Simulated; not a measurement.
## Swapping elements in the structure of InAs

All numbers below come from DFT r2SCAN, scalar-relativistic, plane waves, PAW. Settings: 500 eV cutoff, 10×10×10 k-mesh, Gaussian smearing of 0.01 eV, no spin polarisation.

Starting point, cell and atoms relaxed:

```cif
data_structure
_symmetry_space_group_name_H-M 'P 1'
_symmetry_Int_Tables_number 1
_cell_length_a 4.3184
_cell_length_b 4.3184
_cell_length_c 4.3184
_cell_angle_alpha 60.000
_cell_angle_beta 60.000
_cell_angle_gamma 60.000
_cell_volume 56.94
loop_
_atom_site_label
_atom_site_type_symbol
_atom_site_fract_x
_atom_site_fract_y
_atom_site_fract_z
_atom_site_occupancy
In1 In 0.75000 0.75000 0.75000 1
As1 As 0.00000 0.00000 0.00000 1
```

Each substitution replaces an element on all its sites; cell and atoms are then relaxed within the symmetry of the start. The crystals needn't be the stable forms of their compositions. Lengths are those of the primitive cell. Mesh and smearing follow each crystal's size and gap, and all runs are without spin polarisation.

A cell with an odd number of electrons and no spin polarisation is a metal by construction and may be lower with spin. Spin-orbit coupling is left out, which matters for the bands and energies of heavy elements.

**Question.** Give the relaxed structure after As→Se.

**Answer.**
```cif
data_structure
_symmetry_space_group_name_H-M 'P 1'
_symmetry_Int_Tables_number 1
_cell_length_a 4.6068
_cell_length_b 4.6068
_cell_length_c 4.6068
_cell_angle_alpha 60.000
_cell_angle_beta 60.000
_cell_angle_gamma 60.000
_cell_volume 69.13
loop_
_atom_site_label
_atom_site_type_symbol
_atom_site_fract_x
_atom_site_fract_y
_atom_site_fract_z
_atom_site_occupancy
In1 In 0.75000 0.75000 0.75000 1
Se1 Se 0.00000 0.00000 0.00000 1
```
It takes space group F-43m (No. 216, cubic). The conventional cell has a = 6.515 Å, b = 6.515 Å, c = 6.515 Å, α = 90.00°, β = 90.00°, γ = 90.00°. Around In (site symmetry -43m) lie 4 Se at 2.82 Å. Se (site symmetry -43m) is surrounded by 4 In at 2.82 Å.

**Question.** Give the relaxed structure after As→Bi.

**Answer.**
```cif
data_structure
_symmetry_space_group_name_H-M 'P 1'
_symmetry_Int_Tables_number 1
_cell_length_a 4.7757
_cell_length_b 4.7757
_cell_length_c 4.7757
_cell_angle_alpha 60.000
_cell_angle_beta 60.000
_cell_angle_gamma 60.000
_cell_volume 77.02
loop_
_atom_site_label
_atom_site_type_symbol
_atom_site_fract_x
_atom_site_fract_y
_atom_site_fract_z
_atom_site_occupancy
In1 In 0.75000 0.75000 0.75000 1
Bi1 Bi 0.00000 0.00000 0.00000 1
```
Symmetry: F-43m, No. 216, cubic system. The conventional cell has a = 6.754 Å, b = 6.754 Å, c = 6.754 Å, α = 90.00°, β = 90.00°, γ = 90.00°. In (site symmetry -43m) has 4 Bi at 2.92 Å as nearest neighbours. Bi (site symmetry -43m) is surrounded by 4 In at 2.92 Å.

Cost: 7 runs of about 2.3 core-minutes in all, on AMD EPYC 9R45 (Zen 5) (shared hosts).